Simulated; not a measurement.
# Cu3N (Pm-3m): settings compared

Aim: see how the results for Cu3N move with the level of theory and the settings. Levels: PBE+D4, BLYP+D3(BJ), BLYP+D4. Tasks: relaxation of cell and atoms.

Everything below comes from runs of the program. Logs are shortened: lines on timing, memory, paths and dates and some standing lists are left out, and cuts for length are marked.

## Step 1: Starting point

Symmetry: Pm-3m, No. 221, cubic system. The conventional cell has a = 3.807 Å, b = 3.807 Å, c = 3.807 Å, α = 90.00°, β = 90.00°, γ = 90.00°. Cu (site symmetry 4/mmm) is surrounded by 2 N at 1.90 Å. Around N (site symmetry m-3m) lie 6 Cu at 1.90 Å.

## Step 2: Relaxation of cell and atoms, PBE+D4

File input.yaml:

```yaml
crystal:
  lattice:
    - [3.807, 0.0, 0.0]
    - [0.0, 3.807, 0.0]
    - [0.0, 0.0, 3.807]
  atoms:
    - { symbol: Cu, position: [0.0, 0.0, 0.5] }
    - { symbol: Cu, position: [0.0, 0.5, 0.0] }
    - { symbol: Cu, position: [0.5, 0.0, 0.0] }
    - { symbol: "N", position: [0.0, 0.0, 0.0] }
hamiltonian:
  xc: pbe
  pseudopotentials: { kind: paw }
  dispersion: d4
kpoints:
  mp_grid: { grid: [7, 7, 7] }
scf:
  occupations: { method: fermi_dirac, width: 0.05 }
output:
  forces: true
  stress: true
relax:
  f_tol: 0.01
  max_steps: 40
  cell: { stress_tol: 0.05 }
```

Potentials or basis: built-in PAW.

Launch:

```
$ dft run input.yaml --threads 2 --pin off --max-ram 5632MiB --backend cpu --events-out ev --progress --plain --runs-dir out
```

The log of the run:

```text
Warning: RAYON_NUM_THREADS=2 ignored (pool sized by the plan → 2); use --threads N
Engine: dft, x86_64-unknown-linux-gnu
Pseudopotentials: kind: paw
Pseudopotential: Cu, paw, valence charge 19, recommended cutoff 420 eV (normal), Cu.paw
Pseudopotential: N, paw, valence charge 5, recommended cutoff 420 eV (normal), N.paw
Functional definition: PBE
  parameter kappa = 0.804
  parameter beta = 0.06672455060314922
  exchange = pbe_x(kappa = kappa, mu = beta*pi^2/3)
  correlation = pbe_c(beta = beta)
Crystal: 4 atoms, lattice volume = 55.176 Å³
Basis set: ecut = 420 eV, 1045 PW (Γ), exchange–correlation on 54×54×54 points (8 copies of the dense FFT grid, shifted against one another)
Bands: 38, of which v1, the nominal top of the filled ones, is band 31 counted from 1 (30 counted from 0)
Symmetry: 48 space group operations
Space group: Pm-3m (ITA 221), of the structure as read, at distance tolerance 3.8e-5 Å
k-points: 20 of 343
Non-local potential: Cu, projectors of the file, l = 0: 3, l = 1: 2, l = 2: 3, l = 3: 1
Non-local potential: N, projectors of the file, l = 0: 2, l = 1: 2, l = 2: 1
PAW form: soft (Blöchl's): semilocal exchange-correlation on the pseudo side does not see the compensation charge
PAW one-centre angular grid: Cu, 590 points (default); XC on 64 Gauss nodes
PAW one-centre angular grid: N, 110 points (default); XC on 64 Gauss nodes
Initial density: superposition of atomic densities (neutral atoms: chi_scale 0, normalization atom), corrected by the library's trained network
Initial wavefunctions: pseudopotential atomic-orbital guess
Functional: x = pbe(κ = 0.804, μ = 0.2195149727645171), c = pbe(β = 0.06672455060314922)
SCF iter   1: F=—  HF=-20259.772755 eV  |F-HF|=—  |Δ(HF+E_count)|=         —  Δρ=3.23e-3  dr2=2.79e-3  ethr=1.77e-3  ⟨swp⟩=6.0  Hψ=2641  notcnv=0  defer=10
preconditioner: auto → Resta (q_TF=auto, 2.782 Å⁻¹)  ε∞=11.0  [insulator: Δε(μ)=0.978 eV  Ē_g=9.722 eV  σ=0.050 eV  W_gap=1.00  n_scr=18 (ndim 8)  ℏωp=30.8 eV  f_vac=0.120  D(μ)=0.00/eV (n_scr^D=0)  ε∞_Penn≈11.0]
SCF iter   2: F=—  HF=-20259.773092 eV  |F-HF|=—  |Δ(HF+E_count)|=   3.36e-4  Δρ=1.74e-3  dr2=6.59e-4  ethr=4.49e-6  ⟨swp⟩=2.5  Hψ=1565  notcnv=0  defer=11
SCF iter   3: F=—  HF=-20259.773007 eV  |F-HF|=—  |Δ(HF+E_count)|=   8.46e-5  Δρ=1.11e-3  dr2=3.77e-4  ethr=1.06e-6  ⟨swp⟩=2.0  Hψ=1264  notcnv=0  defer=11
SCF iter   4: F=—  HF=-20259.773018 eV  |F-HF|=—  |Δ(HF+E_count)|=   1.13e-5  Δρ=4.41e-4  dr2=5.56e-5  ethr=6.08e-7  ⟨swp⟩=2.4  Hψ=953  notcnv=0  defer=11
SCF iter   5: F=—  HF=-20259.772995 eV  |F-HF|=—  |Δ(HF+E_count)|=   2.33e-5  Δρ=1.49e-4  dr2=1.00e-5  ethr=8.97e-8  ⟨swp⟩=2.0  Hψ=1029  notcnv=0  defer=11
SCF iter   6: F=—  HF=-20259.773000 eV  |F-HF|=—  |Δ(HF+E_count)|=   4.64e-6  Δρ=3.69e-5  dr2=8.77e-7  ethr=1.62e-8  ⟨swp⟩=2.0  Hψ=953  notcnv=0  defer=11
SCF iter   7: F=—  HF=-20259.773001 eV  |F-HF|=—  |Δ(HF+E_count)|=   7.08e-7  Δρ=1.95e-5  dr2=1.46e-7  ethr=1.41e-9  ⟨swp⟩=2.0  Hψ=951  notcnv=0  defer=11
SCF iter   8: F=-20259.773001 eV  HF=-20259.773001 eV  |F-HF|=6.69e-9  |Δ(HF+E_count)|=   1.18e-7  Δρ=2.31e-6  dr2=3.53e-9  ethr=1.61e-10  ⟨swp⟩=4.0  Hψ=2487  notcnv=0
SCF 1 converged in 8 iterations: F = -20259.773001 eV  dr2 = 3.53e-9
relax step   1: F+E_penalty+E_count = -20259.77300068 eV  Δ(F+E_penalty+E_count) = +0.000e0 eV  max|allowed force component| = 3.081e-29 eV/Å  Δτ_max = 0.0000 Å  P = -2.233 GPa  Ω = 55.176 Å³  (8 SCF iters, dr2 threshold 1.00e-7 eV, accepted)
Crystal: 4 atoms, lattice volume = 54.747 Å³
Initial density: handed on by an earlier stage of this run
Initial wavefunctions: those handed on with the density
iter 1 solved again at ethr=4.63e-6 eV; its pass at ethr=3.10e-3 eV (dr2=2.87e-3 eV) is discarded
SCF iter   1: F=—  HF=-20259.778999 eV  |F-HF|=—  |Δ(HF+E_count)|=         —  Δρ=2.63e-3  dr2=2.79e-3  ethr=4.63e-6  ⟨swp⟩=2.3  Hψ=3079  notcnv=0
preconditioner: auto → Resta (q_TF=auto, 2.785 Å⁻¹)  ε∞=11.1  [insulator: Δε(μ)=0.951 eV  Ē_g=9.752 eV  σ=0.050 eV  W_gap=1.00  n_scr=18 (ndim 8)  ℏωp=30.9 eV  f_vac=0.118  D(μ)=0.00/eV (n_scr^D=0)  ε∞_Penn≈11.1]
SCF iter   2: F=—  HF=-20259.778688 eV  |F-HF|=—  |Δ(HF+E_count)|=   3.12e-4  Δρ=1.50e-3  dr2=5.29e-4  ethr=4.50e-6  ⟨swp⟩=2.0  Hψ=1149  notcnv=0
SCF iter   3: F=—  HF=-20259.778436 eV  |F-HF|=—  |Δ(HF+E_count)|=   2.51e-4  Δρ=4.34e-4  dr2=9.48e-5  ethr=8.53e-7  ⟨swp⟩=2.8  Hψ=1306  notcnv=0
SCF iter   4: F=—  HF=-20259.778392 eV  |F-HF|=—  |Δ(HF+E_count)|=   4.48e-5  Δρ=1.15e-4  dr2=4.20e-6  ethr=1.53e-7  ⟨swp⟩=2.4  Hψ=1006  notcnv=0
SCF iter   5: F=—  HF=-20259.778396 eV  |F-HF|=—  |Δ(HF+E_count)|=   4.55e-6  Δρ=1.01e-4  dr2=1.99e-6  ethr=6.78e-9  ⟨swp⟩=2.0  Hψ=1133  notcnv=0
SCF iter   6: F=-20259.778397 eV  HF=-20259.778397 eV  |F-HF|=1.57e-8  |Δ(HF+E_count)|=   1.11e-6  Δρ=1.27e-5  dr2=3.06e-8  ethr=6.45e-10  ⟨swp⟩=3.0  Hψ=2873  notcnv=0
SCF 2 converged in 6 iterations: F = -20259.778397 eV  dr2 = 3.06e-8
relax step   2: F+E_penalty+E_count = -20259.77839733 eV  Δ(F+E_penalty+E_count) = -5.397e-3 eV  max|allowed force component| = 1.801e-29 eV/Å  Δτ_max = 0.0000 Å  P = -1.294 GPa  Ω = 54.747 Å³  energy of the carried Pulay correction = +6.664e-4 eV  (6 SCF iters, dr2 threshold 4.00e-7 eV, accepted)
Crystal: 4 atoms, lattice volume = 54.167 Å³
Basis set: ecut = 420 eV, 1021 PW (Γ), exchange–correlation on 54×54×54 points (8 copies of the dense FFT grid, shifted against one another)
iter 1 solved again at ethr=8.52e-6 eV; its pass at ethr=3.10e-3 eV (dr2=5.28e-3 eV) is discarded
SCF iter   1: F=—  HF=-20259.782690 eV  |F-HF|=—  |Δ(HF+E_count)|=         —  Δρ=3.62e-3  dr2=5.21e-3  ethr=8.52e-6  ⟨swp⟩=2.4  Hψ=3101  notcnv=0
preconditioner: auto → Resta (q_TF=auto, 2.790 Å⁻¹)  ε∞=11.0  [insulator: Δε(μ)=0.932 eV  Ē_g=9.825 eV  σ=0.050 eV  W_gap=1.00  n_scr=18 (ndim 8)  ℏωp=31.1 eV  f_vac=0.114  D(μ)=0.00/eV (n_scr^D=0)  ε∞_Penn≈11.0]
SCF iter   2: F=—  HF=-20259.782093 eV  |F-HF|=—  |Δ(HF+E_count)|=   5.96e-4  Δρ=2.06e-3  dr2=9.75e-4  ethr=8.40e-6  ⟨swp⟩=2.0  Hψ=1204  notcnv=0
SCF iter   3: F=—  HF=-20259.781636 eV  |F-HF|=—  |Δ(HF+E_count)|=   4.57e-4  Δρ=5.93e-4  dr2=1.76e-4  ethr=1.57e-6  ⟨swp⟩=2.8  Hψ=1326  notcnv=0
SCF iter   4: F=—  HF=-20259.781584 eV  |F-HF|=—  |Δ(HF+E_count)|=   5.17e-5  Δρ=1.62e-4  dr2=7.86e-6  ethr=2.85e-7  ⟨swp⟩=2.4  Hψ=995  notcnv=0
SCF iter   5: F=—  HF=-20259.781593 eV  |F-HF|=—  |Δ(HF+E_count)|=   9.18e-6  Δρ=1.41e-4  dr2=3.94e-6  ethr=1.27e-8  ⟨swp⟩=2.0  Hψ=1133  notcnv=0
SCF iter   6: F=-20259.781595 eV  HF=-20259.781595 eV  |F-HF|=2.30e-8  |Δ(HF+E_count)|=   2.00e-6  Δρ=1.66e-5  dr2=5.33e-8  ethr=6.45e-10  ⟨swp⟩=3.0  Hψ=2993  notcnv=0
SCF 3 converged in 6 iterations: F = -20259.781595 eV  dr2 = 5.33e-8
relax step   3: F+E_penalty+E_count = -20259.78159544 eV  Δ(F+E_penalty+E_count) = -3.198e-3 eV  max|allowed force component| = 2.485e-29 eV/Å  Δτ_max = 0.0000 Å  P = +0.044 GPa  Ω = 54.167 Å³  energy of the carried Pulay correction = +1.576e-3 eV  (6 SCF iters, dr2 threshold 4.00e-7 eV, accepted)
Initial wavefunctions: pseudopotential atomic-orbital guess (no wavefunctions were taken with the density)
iter 1 solved again at ethr=3.16e-8 eV; its pass at ethr=3.10e-3 eV (dr2=1.96e-5 eV) is discarded
SCF iter   1: F=—  HF=-20259.780184 eV  |F-HF|=—  |Δ(HF+E_count)|=         —  Δρ=7.78e-5  dr2=5.15e-7  ethr=3.16e-8  ⟨swp⟩=3.6  Hψ=4817  notcnv=0
preconditioner: auto → Resta (q_TF=auto, 2.790 Å⁻¹)  ε∞=11.0  [insulator: Δε(μ)=0.944 eV  Ē_g=9.845 eV  σ=0.050 eV  W_gap=1.00  n_scr=18 (ndim 8)  ℏωp=31.1 eV  f_vac=0.117  D(μ)=0.00/eV (n_scr^D=0)  ε∞_Penn≈11.0]
SCF iter   2: F=—  HF=-20259.780171 eV  |F-HF|=—  |Δ(HF+E_count)|=   1.30e-5  Δρ=5.73e-5  dr2=9.75e-7  ethr=8.30e-10  ⟨swp⟩=2.0  Hψ=1341  notcnv=0
SCF iter   3: F=—  HF=-20259.780171 eV  |F-HF|=—  |Δ(HF+E_count)|=  1.31e-10  Δρ=2.91e-5  dr2=6.82e-8  ethr=8.30e-10  ⟨swp⟩=2.1  Hψ=1132  notcnv=0
SCF iter   4: F=—  HF=-20259.780171 eV  |F-HF|=—  |Δ(HF+E_count)|=   1.72e-8  Δρ=1.38e-5  dr2=1.80e-8  ethr=1.10e-10  ⟨swp⟩=2.0  Hψ=1121  notcnv=0
SCF iter   5: F=—  HF=-20259.780171 eV  |F-HF|=—  |Δ(HF+E_count)|=   9.43e-9  Δρ=5.74e-6  dr2=4.39e-9  ethr=2.90e-11  ⟨swp⟩=2.0  Hψ=1140  notcnv=0
SCF iter   6: F=—  HF=-20259.780171 eV  |F-HF|=—  |Δ(HF+E_count)|=   1.98e-9  Δρ=7.71e-7  dr2=9.31e-11  ethr=7.07e-12  ⟨swp⟩=2.0  Hψ=1120  notcnv=0
SCF iter   7: F=-20259.780171 eV  HF=-20259.780171 eV  |F-HF|=7.28e-12  |Δ(HF+E_count)|=  1.09e-10  Δρ=2.08e-7  dr2=2.45e-11  ethr=1.00e-12  ⟨swp⟩=4.0  Hψ=2620  notcnv=0
SCF 4 converged in 7 iterations: F = -20259.780171 eV  dr2 = 2.45e-11
relax step   4: F+E_penalty+E_count = -20259.78017144 eV  Δ(F+E_penalty+E_count) = +1.424e-3 eV  max|allowed force component| = 7.067e-30 eV/Å  Δτ_max = 0.0000 Å  P = +0.020 GPa  Ω = 54.167 Å³  stress off target by 1.98e-2 GPa  SCF on the basis re-selected at this cell (its energy is not comparable with the rows above)  (7 SCF iters)
basis re-selected at this cell: Δ(F+E_penalty+E_count) = +1.424e-3 eV, ΔP = -0.024 GPa vs the last step (what re-selecting the basis moved, of the pressure what is left beyond the Pulay correction that the steps carried, after the strain that the cell walked since its last selection, with what the two solves' SCF thresholds leave and, on support functions, any second-order correction that the steps lacked; it is no measure of the basis error at this ecutwfc). This SCF's stress stands 1.98e-2 GPa from its target on what of the cell is left free (relax.cell.stress_tol is 5.00e-2 GPa) and its largest allowed force component is 7.07e-30 eV/Å (relax.f_tol is 1.00e-2 eV/Å): within both
SCF converged after 7 iterations
Free energy (F): -20259.780171 eV
Harris-Foulkes:  -20259.780171 eV  (|F-HF|=7.28e-12)
Internal energy: -20259.780160 eV  (E = F + TS)
E sigma→0 (E₀):  -20259.780165 eV
Entropy (-TS):   -0.000012 eV (-0.003 meV/atom)
Fermi energy:    11.820929 eV
--- Per-component energies (eV) ---
  E_band       = -1370.631926
  E_kinetic    = 1029.037134
  E_local      = -15334.549087  (includes V_loc(G=0)·N_el)
  E_nonlocal   = 1225.049023
  E_hartree    = 6757.614965
  E_xc         = -325.895964
  E_vxc        = -419.293651  (∫ρ·V_xc dr)
  E_paw        = -5122.451320  (= ΣΔE_a)
  E_vpaw       = -1386.106680  (= ΣTr[D̂ρ^β])
  E_aug_tail   = 0.000776  (compensation charges beyond the density's cutoff)
  E_ewald      = -8487.120593
  E_disp       = -1.465094  (pairwise vdW)
  E_smearing   = -0.000012  (= −TS)
  E_closure    = -0.000000  (closes the sum)
  Σ components = -20259.780171   (vs F -20259.780171, Δ=0.00e0)
--- Forces (eV/Å), atoms counted from 1 ---
  atom   1  Cu    -0.00000000    -0.00000000    -0.00000000
  atom   2  Cu     0.00000000     0.00000000     0.00000000
  atom   3  Cu    -0.00000000    -0.00000000     0.00000000
  atom   4  N     -0.00000000    -0.00000000    -0.00000000
  max |Σ_I F_I| component: 1.38e-29 eV/Å
--- Stress (GPa, compression-positive) ---
        0.019794       0.000000       0.000000
        0.000000       0.019794       0.000000
        0.000000       0.000000       0.019794
  P = ⅓ Tr σ = 0.0198 GPa (0.198 kbar)
--- Relaxed structure (3 steps of the walk, 3 accepted, 1 SCFs on fresh bases) ---
  F+E_penalty+E_count = -20259.78017144 eV   max|allowed force component| = 7.067e-30 eV/Å   (the final SCF, on the basis selected at the relaxed cell)
  cell:  # Å, volume = 54.1667 Å³
    - [3.7836483386127178, 8.024708101613482e-35, -9.62964972193618e-35]
    - [8.024708101613482e-35, 3.7836483386127178, 0.0]
    - [1.6049416203226964e-34, 0.0, 3.7836483386127178]
  atoms:
    - { symbol: Cu, position: [-9.221985275562488e-37, 5.2697058720755515e-37, 0.5] }
    - { symbol: Cu, position: [1.317426467893684e-37, 0.5, -1.3174264679799467e-37] }
    - { symbol: Cu, position: [0.5, -5.511240832210107e-48, 1.3174264680086932e-37] }
    - { symbol: N, position: [1.3174264685646643e-37, 4.610992637857921e-37, 1.31742646795119e-37] }
```

It took 12 s on 2 threads of Intel Xeon at 2.50GHz (Skylake/Cascade Lake), shared host; peak memory 0.38 GiB.

What came out:

```
Free energy                            : -20259.7802 eV
Relaxed volume                         : 13.54 Å³/atom
Relaxed cell                           : a = 3.784 Å, b = 3.784 Å, c = 3.784 Å, α = 90.00°, β = 90.00°, γ = 90.00°
Space group after relaxing (to 0.05 Å) : Pm-3m (No. 221)
Energy gained by relaxing              : 1.8 meV/atom
Ionic steps                            : 4
Pressure after relaxing                : 0.0 GPa
Band gap on the k mesh                 : 0.94 eV
```

Step by step:
```
step  energy change (eV)  largest force (eV/Å)  volume (Å³)
   1              0.0000                0.0000        55.18
   2             -0.0054                0.0000        54.75
   3             -0.0086                0.0000        54.17
   4             -0.0072                0.0000        54.17
```

Final structure:
```cif
data_structure
_symmetry_space_group_name_H-M 'P 1'
_symmetry_Int_Tables_number 1
_cell_length_a 3.7836
_cell_length_b 3.7836
_cell_length_c 3.7836
_cell_angle_alpha 90.000
_cell_angle_beta 90.000
_cell_angle_gamma 90.000
_cell_volume 54.17
loop_
_atom_site_label
_atom_site_type_symbol
_atom_site_fract_x
_atom_site_fract_y
_atom_site_fract_z
_atom_site_occupancy
Cu1 Cu 0.00000 0.00000 0.50000 1
Cu2 Cu 0.00000 0.50000 0.00000 1
Cu3 Cu 0.50000 0.00000 0.00000 1
N1 N 0.00000 0.00000 0.00000 1
```

Caveat: odd divisions of the mesh miss points on the zone boundary, where band edges often lie, so the gap on the mesh can be too wide; the plane-wave basis is chosen anew once the cell has moved, so the energies of steps on either side of that aren't comparable. A k mesh can miss the band edges.

## Step 3: Relaxation of cell and atoms, BLYP+D3(BJ)

input.yaml, as its differences from that of step 2:

```diff
@@ -11,5 +11,5 @@
 hamiltonian:
-  xc: pbe
+  xc: blyp
   pseudopotentials: { kind: paw }
-  dispersion: d4
+  dispersion: d3bj
 kpoints:
```

Potentials or basis: built-in PAW.

Launch:

```
$ dft run input.yaml --threads 2 --pin off --max-ram 5632MiB --backend cpu --events-out ev --progress --plain --runs-dir out
```

Run time: 10 s. Hardware: 2 threads of Intel Xeon at 2.50GHz (Skylake/Cascade Lake), shared host; peak memory 0.38 GiB.

The run converged. Its results:

```
Free energy                            : -20290.1651 eV
Relaxed volume                         : 13.57 Å³/atom
Relaxed cell                           : a = 3.786 Å, b = 3.786 Å, c = 3.786 Å, α = 90.00°, β = 90.00°, γ = 90.00°
Space group after relaxing (to 0.05 Å) : Pm-3m (No. 221)
Energy gained by relaxing              : 1.3 meV/atom
Ionic steps                            : 4
Pressure after relaxing                : 0.0 GPa
Band gap on the k mesh                 : 1.11 eV
```

The path:
```csv
step,energy change (eV),largest force (eV/Å),volume (Å³)
1,0.0000,0.0000,55.18
2,-0.0042,0.0000,54.81
3,-0.0069,0.0000,54.29
4,-0.0054,0.0000,54.29
```

Final structure:
```
Cu N
1.0
     3.78649    0.00000    0.00000
     0.00000    3.78649    0.00000
     0.00000    0.00000    3.78649
Cu N
3 1
Cartesian
  0.0000 0.0000 1.8932
  0.0000 1.8932 0.0000
  1.8932 0.0000 0.0000
  0.0000 0.0000 0.0000
```

Caveat: odd divisions of the mesh miss points on the zone boundary, where band edges often lie, so the gap on the mesh can be too wide; the plane-wave basis is chosen anew once the cell has moved, so the energies of steps on either side of that aren't comparable; the PAW data sets come from PBE, with cores solved anew for the run's functional, which leaves a small shift of forces and pressure.

[end of part 1 of 2]
